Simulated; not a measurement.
# Quasi-harmonic thermodynamics of PbSe (Clausthalite, Fm-3m)

Wanted: α(T), C_P(T) and B(T) of PbSe (Clausthalite) in the quasi-harmonic approximation.

Measurements to reproduce:
- heat capacity C_P per formula unit 50 J/mol/K near room temperature (given in “The role of ionized impurity scattering on the thermoelectric performances of rock salt AgPbmSnSe2+m”, 2016, arxiv:1604.03822)

Program: an electronic-structure code. Level of theory: DFT LDA, scalar-relativistic, plane waves, PAW, in the first sound run; inputs show where later runs differ. Results are calculated unless marked as measured.

**1. The structure**

The structure is cubic, space group Fm-3m (No. 225). The conventional cell has a = 6.121 Å, b = 6.121 Å, c = 6.121 Å, α = 90.00°, β = 90.00°, γ = 90.00°. Nearest to Pb lie 6 Se at 3.06 Å. Se has 6 Pb at 3.06 Å nearest. Farther neighbours and most contacts between anions are not listed.

Coordinates:

```cif
data_structure
_symmetry_space_group_name_H-M 'Fm-3m'
_symmetry_Int_Tables_number 225
_cell_length_a 6.1213
_cell_length_b 6.1213
_cell_length_c 6.1213
_cell_angle_alpha 90.000
_cell_angle_beta 90.000
_cell_angle_gamma 90.000
_cell_volume 229.37
loop_
_atom_site_label
_atom_site_type_symbol
_atom_site_symmetry_multiplicity
_atom_site_Wyckoff_symbol
_atom_site_fract_x
_atom_site_fract_y
_atom_site_fract_z
_atom_site_occupancy
Pb1 Pb 4 a 0.00000 0.00000 0.00000 1
Se1 Se 4 b 0.50000 0.00000 0.00000 1
```

**2. Probe on a coarse mesh**

A cheap single point shows whether the cell is a metal or an insulator and how far it is from rest; that sets the k-mesh and the occupations of what follows.

The input, input.yaml:

```yaml
crystal:
  lattice:
    - [0.0, 3.06065, 3.06065]
    - [3.06065, 0.0, 3.06065]
    - [3.06065, 3.06065, 0.0]
  atoms:
    - { symbol: Pb, position: [0.0, 0.0, 0.0] }
    - { symbol: Se, position: [0.5, 0.5, 0.5] }
kpoints:
  mp_grid: { grid: [6, 6, 6] }
hamiltonian:
  xc: lda
scf:
  occupations: { method: gaussian, width: 0.1 }
  lower_state_search: "off"
output:
  forces: true
  stress: true
  eigenvalues: true
```

Run with:

```sh
dft run input.yaml --threads 8 --pin off --max-ram 16384MiB --backend cpu --events-out ev --progress --plain --runs-dir out
```

Numbers of over 12 decimals in the logs are rounded to 6 here.

The log of the run:

```text
Engine: dft, aarch64-unknown-linux-gnu
Pseudopotentials: kind: paw
Pseudopotential: Pb, paw, valence charge 14, recommended cutoff 420 eV (normal), Pb.paw
Pseudopotential: Se, paw, valence charge 16, recommended cutoff 420 eV (normal), Se.paw
Functional definition: SPW92
  exchange = slater_x
  correlation = pw_c
Crystal: 2 atoms, lattice volume = 57.342 Å³
Basis set: ecut = 420 eV, 1139 PW (Γ)
Bands: 19, of which v1, the nominal top of the filled ones, is band 15 counted from 1 (14 counted from 0)
Symmetry: 48 space group operations
Space group: Fm-3m (ITA 225), of the structure as read, at distance tolerance 3.9e-5 Å
k-points: 16 of 216
Non-local potential: Pb, projectors of the file, l = 0: 2, l = 1: 2, l = 2: 2, l = 3: 2
Non-local potential: Se, projectors of the file, l = 0: 2, l = 1: 2, l = 2: 3, l = 3: 1
PAW form: soft (Blöchl's): semilocal exchange-correlation on the pseudo side does not see the compensation charge
PAW frozen core: Pb, regenerated for the run's functional, and the local potential with it (the file was generated under x = pbe(κ = 0.804, μ = 0.219515), c = pbe(β = 0.066725))
PAW frozen core: Se, regenerated for the run's functional, and the local potential with it (the file was generated under x = pbe(κ = 0.804, μ = 0.219515), c = pbe(β = 0.066725))
PAW one-centre angular grid: Pb, 590 points (default); XC on 64 Gauss nodes
PAW one-centre angular grid: Se, 590 points (default); XC on 64 Gauss nodes
Initial density: superposition of atomic densities (neutral atoms: chi_scale 0, normalization atom), corrected by the library's trained network
Initial wavefunctions: pseudopotential atomic-orbital guess
Functional: x = slater, c = lda
SCF iter   1: F=—  HF=-16986.650127 eV  |F-HF|=—  |Δ(HF+E_count)|=         —  Δρ=4.20e-3  dr2=7.98e-3  ethr=1.77e-3  ⟨swp⟩=5.9  Hψ=1449  notcnv=0
preconditioner: auto → none  [insulator: Δε(μ)=0.160 eV  Ē_g=15.182 eV  σ=0.100 eV  W_gap=0.74  n_scr=14 (ndim 8)  ℏωp=21.9 eV  f_vac=0.019  D(μ)=0.22/eV (n_scr^D=0)  ε∞_Penn≈3.1]
SCF iter   2: F=—  HF=-16986.646477 eV  |F-HF|=—  |Δ(HF+E_count)|=   3.65e-3  Δρ=2.06e-3  dr2=1.27e-3  ethr=2.66e-5  ⟨swp⟩=2.2  Hψ=552  notcnv=0
SCF iter   3: F=—  HF=-16986.646202 eV  |F-HF|=—  |Δ(HF+E_count)|=   2.74e-4  Δρ=6.13e-4  dr2=3.57e-4  ethr=4.25e-6  ⟨swp⟩=2.0  Hψ=464  notcnv=0
SCF iter   4: F=—  HF=-16986.646089 eV  |F-HF|=—  |Δ(HF+E_count)|=   1.13e-4  Δρ=1.73e-4  dr2=7.77e-6  ethr=1.19e-6  ⟨swp⟩=2.2  Hψ=526  notcnv=0
SCF iter   5: F=—  HF=-16986.646086 eV  |F-HF|=—  |Δ(HF+E_count)|=   3.36e-6  Δρ=2.53e-5  dr2=4.16e-7  ethr=2.59e-8  ⟨swp⟩=2.0  Hψ=545  notcnv=0
SCF iter   6: F=-16986.646085 eV  HF=-16986.646085 eV  |F-HF|=2.06e-8  |Δ(HF+E_count)|=   3.68e-7  Δρ=7.29e-6  dr2=3.02e-8  ethr=3.33e-10  ⟨swp⟩=5.8  Hψ=1407  notcnv=0
SCF 1 converged in 6 iterations: F = -16986.646085 eV  dr2 = 3.02e-8
  greatest PAW one-centre occupation: 1.000 electrons in one spin orbital (limit 2), on the Se atom at site 1 (counted from 0), in its partial waves of l = 2
SCF converged after 6 iterations
Free energy (F): -16986.646085 eV
Harris-Foulkes:  -16986.646085 eV  (|F-HF|=2.06e-8)
Internal energy: -16986.645200 eV  (E = F + TS)
E sigma→0 (E₀):  -16986.645643 eV
Entropy (-TS):   -0.000885 eV (-0.443 meV/atom)
Fermi energy:    8.750123 eV
--- Per-component energies (eV) ---
  E_band       = -436.715506
  E_kinetic    = 406.902276
  E_local      = -3539.821138  (includes V_loc(G=0)·N_el)
  E_nonlocal   = -235.206167
  E_hartree    = 1641.820824
  E_xc         = -323.271506
  E_vxc        = -232.570979  (∫ρ·V_xc dr)
  E_paw        = -11927.501364  (= ΣΔE_a)
  E_vpaw       = -119.669744  (= ΣTr[D̂ρ^β])
  E_aug_tail   = -0.000515  (compensation charges beyond the density's cutoff)
  E_ewald      = -3011.707258
  E_core_change = 2.139649  (= ΣΔE_core)
  E_smearing   = -0.000885  (= −TS)
  E_closure    = -0.000000  (closes the sum)
  Σ components = -16986.646085   (vs F -16986.646085, Δ=0.00e0)
--- Forces (eV/Å), atoms counted from 1 ---
  atom   1  Pb    -0.00000000     0.00000000    -0.00000000
  atom   2  Se     0.00000000     0.00000000     0.00000000
  max |Σ_I F_I| component: 1.62e-29 eV/Å
--- Stress (GPa, compression-positive) ---
       -2.187147      -0.000000       0.000000
       -0.000000      -2.187147      -0.000000
        0.000000      -0.000000      -2.187147
  P = ⅓ Tr σ = -2.1871 GPa (-21.871 kbar)
--- Band table (eV; the first three rows and the last of 16) ---
  k-point 0: bands = [... 11 lower, 2.2381, 6.8179, 6.8179, 6.8179, 13.2790, 13.2790, 13.2790, 15.1858]
  k-point 1: bands = [... 11 lower, 1.6028, 6.8927, 6.8927, 7.2438, 11.7065, 12.2518, 12.2518, 14.9320]
  k-point 2: bands = [... 11 lower, 0.4188, 7.0960, 7.0960, 7.9660, 9.9229, 10.8791, 10.8791, 15.6782]
  k-point 15: bands = [... 11 lower, 0.6983, 4.0345, 4.8956, 7.0421, 11.5419, 12.9951, 14.0789, 15.1407]
```

Elapsed: 0.36 s, on 8 threads of Arm Neoverse V2, shared host; peak memory 0.34 GiB.

Numbers from this step:

- pressure: -2.187 GPa
- volume per atom: 28.67 Å³/atom
- gap on the k-mesh: 0.1853 eV

The start is under -2.2 GPa at this level and looks like an insulator or semiconductor on this mesh.

**3. Relaxation**

Phonons are second derivatives about a minimum, so cell and atoms are relaxed first, inside the symmetry of the start.

input.yaml, the sections that differ from step 2:

```yaml
kpoints:
  mp_grid: { grid: [10, 10, 10] }
scf:
  occupations: { method: gaussian, width: 0.01 }
  lower_state_search: "off"
output:
  forces: true
  stress: true
  eigenvalues: true
  write_density: true
  write_potential: true
  elf: true
  volumetric_format: npy
relax:
  adjacent_minimum: "off"
  f_tol: 0.005
  max_steps: 80
  cell: { stress_tol: 0.05 }
# crystal, hamiltonian: as in step 2
```

The log of the run:

```text
[...]
Crystal: 2 atoms, lattice volume = 57.342 Å³
Basis set: ecut = 420 eV, 1139 PW (Γ)
Bands: 19, of which v1, the nominal top of the filled ones, is band 15 counted from 1 (14 counted from 0)
Symmetry: 48 space group operations
[...]
k-points: 47 of 1000
[...]
SCF iter   1: F=—  HF=-16986.644855 eV  |F-HF|=—  |Δ(HF+E_count)|=         —  Δρ=4.17e-3  dr2=7.03e-3  ethr=1.77e-3  ⟨swp⟩=6.4  Hψ=4300  notcnv=0
[...]
SCF iter   6: F=-16986.641430 eV  HF=-16986.641430 eV  |F-HF|=5.92e-8  |Δ(HF+E_count)|=   4.96e-7  Δρ=9.66e-6  dr2=6.26e-8  ethr=3.33e-10  ⟨swp⟩=9.1  Hψ=6769  notcnv=0
SCF 1 converged in 6 iterations: F = -16986.641430 eV  dr2 = 6.26e-8
  Residual-converged pass: ⟨swp⟩=1.0  Hψ=1083  notcnv=0  max |occ|·‖R‖ = 7.0e-9 eV (tolerance 1.0e-8 eV)  dr2=6.26e-8  dr2_onsite=2.82e-8  max |Δocc| = 3.4e-45
[...]
relax step   1: F+E_penalty+E_count = -16986.64143031 eV  Δ(F+E_penalty+E_count) = +0.000e0 eV  max|allowed force component| = 8.875e-31 eV/Å  Δτ_max = 0.0000 Å  P = -2.097 GPa  Ω = 57.342 Å³  (6 SCF iters, dr2 threshold 1.00e-7 eV, accepted)
Crystal: 2 atoms, lattice volume = 54.004 Å³
Basis set: ecut = 420 eV, 1067 PW (Γ)
[...]
iter 1 solved again at ethr=4.70e-6 eV; its pass at ethr=3.10e-3 eV (dr2=1.41e-3 eV) is discarded
[...]
SCF iter   6: F=-16986.652605 eV  HF=-16986.652605 eV  |F-HF|=2.36e-10  |Δ(HF+E_count)|=   4.43e-9  Δρ=5.62e-7  dr2=1.63e-10  ethr=1.02e-11  ⟨swp⟩=5.1  Hψ=4919  notcnv=0
SCF 2 converged in 6 iterations: F = -16986.652605 eV  dr2 = 1.63e-10
relax step   2: F+E_penalty+E_count = -16986.65260465 eV  Δ(F+E_penalty+E_count) = -1.117e-2 eV  max|allowed force component| = 2.852e-31 eV/Å  Δτ_max = 0.0000 Å  P = +1.192 GPa  Ω = 54.004 Å³  energy of the carried Pulay correction = +4.991e-4 eV  (6 SCF iters, dr2 threshold 2.00e-7 eV, accepted)
Crystal: 2 atoms, lattice volume = 55.167 Å³
[...]
SCF iter   4: F=-16986.656667 eV  HF=-16986.656667 eV  |F-HF|=1.18e-8  |Δ(HF+E_count)|=   9.45e-7  Δρ=1.74e-5  dr2=5.98e-8  ethr=6.67e-10  ⟨swp⟩=7.7  Hψ=6393  notcnv=0
SCF 3 converged in 4 iterations: F = -16986.656667 eV  dr2 = 5.98e-8
relax step   3: F+E_penalty+E_count = -16986.65666672 eV  Δ(F+E_penalty+E_count) = -4.062e-3 eV  max|allowed force component| = 7.067e-31 eV/Å  Δτ_max = 0.0000 Å  P = -0.027 GPa  Ω = 55.167 Å³  energy of the carried Pulay correction = +3.194e-4 eV  (4 SCF iters, dr2 threshold 2.00e-7 eV, accepted)
[...]
SCF iter   5: F=-16986.656364 eV  HF=-16986.656364 eV  |F-HF|=3.64e-12  |Δ(HF+E_count)|=    0.00e0  Δρ=2.93e-8  dr2=4.34e-13  ethr=1.00e-12  ⟨swp⟩=5.3  Hψ=3813  notcnv=0
SCF 4 converged in 5 iterations: F = -16986.656364 eV  dr2 = 4.34e-13
relax step   4: F+E_penalty+E_count = -16986.65636356 eV  Δ(F+E_penalty+E_count) = +3.032e-4 eV  max|allowed force component| = 1.113e-30 eV/Å  Δτ_max = 0.0000 Å  P = -0.029 GPa  Ω = 55.167 Å³  stress off target by 2.90e-2 GPa  SCF on the basis re-selected at this cell (its energy is not comparable with the rows above)  (5 SCF iters)
basis re-selected at this cell: Δ(F+E_penalty+E_count) = +3.032e-4 eV, ΔP = -0.002 GPa vs the last step (what re-selecting the basis moved, of the pressure what is left beyond the Pulay correction that the steps carried, after the strain that the cell walked since its last selection, with what the two solves' SCF thresholds leave and, on support functions, any second-order correction that the steps lacked; it is no m [...]
SCF converged after 5 iterations
Free energy (F): -16986.656364 eV
[...]
Internal energy: -16986.656363 eV  (E = F + TS)
E sigma→0 (E₀):  -16986.656364 eV
Entropy (-TS):   -0.000000 eV (-0.000 meV/atom)
Fermi energy:    9.365024 eV
[...]
--- Stress (GPa, compression-positive) ---
       -0.028983      -0.000000      -0.000000
       -0.000000      -0.028983       0.000000
       -0.000000       0.000000      -0.028983
  P = ⅓ Tr σ = -0.0290 GPa (-0.290 kbar)
--- Band table (eV; the first three rows and the last of 47) ---
  k-point 0: bands = [... 11 lower, 2.9446, 7.2877, 7.2877, 7.2877, 14.0079, 14.0079, 14.0079, 15.7487]
  k-point 1: bands = [... 11 lower, 2.6550, 7.3166, 7.3166, 7.4937, 13.2130, 13.5183, 13.5183, 15.5700]
  k-point 2: bands = [... 11 lower, 1.9617, 7.4027, 7.4027, 7.9463, 11.9499, 12.5895, 12.5895, 15.5433]
  k-point 46: bands = [... 11 lower, 1.1121, 4.5216, 5.0755, 8.0656, 11.5645, 13.8270, 14.5916, 16.3104]
--- Relaxed structure (3 steps of the walk, 3 accepted, 1 SCFs on fresh bases) ---
  F+E_penalty+E_count = -16986.65636356 eV   max|allowed force component| = 1.113e-30 eV/Å   (the final SCF, on the basis selected at the relaxed cell)
  cell:  # Å, volume = 55.1674 Å³
    - [0, 3.021465, 3.021465]
    - [3.021465, 0, 3.021465]
    - [3.021465, 3.021465, 0]
  atoms:
    - { symbol: Pb, position: [0, 0, 0] }
    - { symbol: Se, position: [0.5, 0.5, 0.5] }
```

It took 1.8 s on 8 threads; peak memory 0.43 GiB.

The steps of the relaxation:

| step | energy less that of the first step (eV) | largest force component (eV/Å) | pressure (GPa) | volume (Å³) |
| --- | --- | --- | --- | --- |
| 1 | 0.0000 | 0.0000 | -2.10 | 57.34 |
| 2 | -0.0112 | 0.0000 | 1.19 | 54.00 |
| 3 | -0.0152 | 0.0000 | -0.03 | 55.17 |
| 4* | -0.0149 | 0.0000 | -0.03 | 55.17 |

Relaxation steps marked * repeat the geometry before them on a plane-wave basis chosen anew for their cell, so energy and pressure can jump there.

The run keeps the 48 symmetry operations that it works with, so distortions that break them were not tested.

| conventional cell, symmetrised | before | after | change |
| --- | --- | --- | --- |
| a (Å) | 6.121 | 6.043 | -1.3 % |
| b (Å) | 6.121 | 6.043 | -1.3 % |
| c (Å) | 6.121 | 6.043 | -1.3 % |
| volume (Å³/atom) | 28.67 | 27.58 | -3.8 % |

Final coordinates:

```xyz
2
Lattice="0.0000 3.0215 3.0215 3.0215 0.0000 3.0215 3.0215 3.0215 0.0000" Properties=species:S:1:pos:R:3 pbc="T T T"
Pb    0.0000    0.0000    0.0000
Se    3.0215    3.0215    3.0215
```

This step gave:

```
pressure          : -0.02898 GPa
volume per atom   : 27.58 Å³/atom
gap on the k-mesh : 0.05094 eV
```

Valence density in the ac plane of the conventional cell at fractional y = 0.000, with atoms of Pb and Se within 0.2 Å of it. It is the smooth field of the valence electrons, not physical close to the nuclei.

Values in e/Å³, 9 rows by 16 columns, each cell a mean:
```
 5  3  1  0  0  0  1  8 12  3  1  0  0  0  2  4
 1  0  0  0  0  0  0  0  0  0  0  0  0  0  0  1
 0  0  0  0  0  0  0  0  0  0  0  0  0  0  0  0
 5  2  1  0  0  0  1  3  4  2  1  0  0  0  1  4
27  7  1  0  0  1  3  7  8  4  1  0  0  1  2 17
 2  1  0  0  0  0  1  2  2  1  0  0  0  0  1  2
 0  0  0  0  0  0  0  0  0  0  0  0  0  0  0  0
 1  1  0  0  0  0  0  1  1  1  0  0  0  0  0  1
 7  4  1  0  0  0  2 14 21  5  1  0  0  1  2  6
```
Columns run along a (6.0 Å), rows up along c (6.0 Å), edges of the conventional cell, whose origin can differ from the input's. Atoms in or near the plane, at fractional coordinates: Pb at (0.00, 0.00), Pb at (0.50, 0.50), Se at (0.50, 0.00), Se at (0.00, 0.50).

Electrostatic potential energy in the ac plane of the conventional cell at fractional y = 0.000, with atoms of Pb and Se within 0.2 Å of it. With pseudopotentials it is smooth inside the atoms' cores, unlike the true potential.

Values in eV, 9 rows by 16 columns, each cell a mean:
```
-26 -30 -13   6  10   5  -8  -5  -4  -8  -2   9   9  -2 -26 -28
 -5   1   8  11  12  11   8   4   2   6  10  12  12   9   4  -3
  7   9  11  12  12  11   8   4   3   6  10  12  12  12  10   8
 -7  -7   2  10  10   2 -19 -28 -28 -26  -7   8  11   7  -5  -7
  3  -6  -6   8   8  -7 -31 -23 -18 -30 -20   5   9   2  -9   0
 -6  -4   6  11  10   5 -11 -23 -24 -18  -1   9  11   9   0  -6
  9  10  11  12  12  11  10   8   8   9  11  12  12  12  10   9
-16  -8   4  10  12  10   5  -2  -3   1   9  12  11   8  -2 -13
-21 -30 -18   5  10   3  -9  -2   1  -7  -4   8   8  -5 -29 -25
```
Columns run along a (6.0 Å; values clipped at the 3rd and 97th percentile), rows up along c (6.0 Å), edges of the conventional cell, whose origin can differ from the input's. Atoms in or near the plane, at fractional coordinates: Pb at (0.00, 0.00), Pb at (0.50, 0.50), Se at (0.50, 0.00), Se at (0.00, 0.50).

ELF in the ac plane of the conventional cell at fractional y = 0.000, with atoms of Pb and Se within 0.2 Å of it. It is the smooth field of the valence electrons, not physical close to the nuclei.

Ten even steps from '_' (0.01) to '@' (0.78), each cell a mean:
```
__::==--==%%@@##==++@@@@++--==--__
--====----##@@@@@@@@@@%%==::==++--
====--::::++%%@@@@@@%%**--..--====
----::....::==++****++--..__..::--
**++==::__..::------::..__..--==++
@@@@##==::::--========::..--**%%@@
@@@@@@##----====----++==::++%%@@@@
==##@@%%==--==::____--==--**@@@@++
::##@@%%======..____--==--**@@@@==
**@@@@##----++--..::====--++@@@@##
@@@@@@**::::==++======--::==%%@@@@
%%##**--....::--==----::..::++##%%
==--::..__..::--====--::__..::--==
==--::....--**##%%%%##==::..::----
==++==::::**@@@@@@@@@@##==::--====
..--++----##@@@@####@@@@++--====::
__..======%%@@**::==@@@@**--==--__
```
Columns run along a (6.0 Å), rows up along c (6.0 Å), edges of the conventional cell, whose origin can differ from the input's. Atoms in or near the plane, at fractional coordinates: Pb at (0.00, 0.00), Pb at (0.50, 0.50), Se at (0.50, 0.00), Se at (0.00, 0.50).

The relaxation ends with a pressure of -0.03 GPa.

[end of part 1 of 4]

[Logs are printed without paths, hosts, clocks, repeated set-up lines and the standing remarks that a program may print on its own settings, such as how far it seeks lower states.]

[Hosts, paths, dates, database ids (printed as entryN), source tags and the programs' standing remarks are cut or masked in the printed files.]

[A step with changed settings may run another functional than the one named; its input shows which.]
